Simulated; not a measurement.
## CuAu: frozen-core PAW against all-electron methods

```
Cu Au
1.0
     2.85070    0.00000    0.00000
     0.00000    2.85070    0.00000
     0.00000    0.00000    3.58161
Cu Au
1 1
Direct
  0.50000 0.50000 0.50000
  0.00000 0.00000 0.00000
```

Atoms are numbered in the order listed.

The cell is the one relaxed in the Materials Project (mp-522), not relaxed further here; entries there can be hypothetical.

No spin–orbit coupling, which matters for the heavy atoms here.

Levels of theory: DFT, r2SCAN, PAW with the program's default frozen-core files, scalar-relativistic; DFT, r2SCAN, all-electron PAW with datasets made for the crystal, scalar-relativistic; DFT, r2SCAN, all-electron LAPW, scalar-relativistic.

For PAW: a Γ-centred 12×12×9 k mesh, Fermi–Dirac smearing of 0.05 eV, cutoff 500 eV, no spin polarisation; the PAW files were made with PBE, and the program remakes their frozen cores for this functional. The crystal-made all-electron datasets (AE datasets) take a cutoff of 280 eV at this cell. LAPW targets a basis error of 0.5 meV/atom. The runs share mesh, smearing and spin set-up. Plane-wave (PAW) pressures include the program's estimate of the Pulay term.

Stress and pressure are positive in compression.

Spin–orbit coupling is left out, which moves gradients at and beside heavy atoms by some per cent and at worst by a factor of two.

In a metal, gradients converge slowly with the k mesh: the values move by tens of per cent from one mesh to another, at times in sign, so only the comparison on one mesh counts.

Levels count from the Fermi level.

```tsv
quantity	PAW	AE datasets	LAPW
pressure (GPa)	-0.18	-0.19	-0.20
stress xx (GPa)	0.02	0.01	0.01
stress zz (GPa)	-0.59	-0.60	-0.61
highest filled level at Γ (eV)	-1.494	-1.490	-1.491
lowest empty level at Γ (eV)	2.957	2.954	2.954
highest filled level at X (eV)	-0.347	-0.346	-0.346
lowest empty level at X (eV)	10.389	10.379	10.379
field gradient Vzz at Cu1 (10²¹ V/m²)	-0.83	-0.82	–
field gradient Vzz at Au2 (10²¹ V/m²)	?	?	–
```

**Question.** Fill in "AE datasets" for the row "field gradient Vzz at Au2 (10²¹ V/m²)".

**Answer.** 6.65.

**Question.** Fill in "PAW" for the row "field gradient Vzz at Au2 (10²¹ V/m²)".

**Answer.** 6.54.

Time and hardware: 3 timed runs behind this (inputs of 2 atoms) took 35 to 90 s of wall time each, on one thread (processor not recorded). Launch command: `dft run input.yaml --threads 1 --pin off --max-ram 2048MiB --backend cpu --events-out ev --progress --plain --runs-dir out`. The program was a development build.
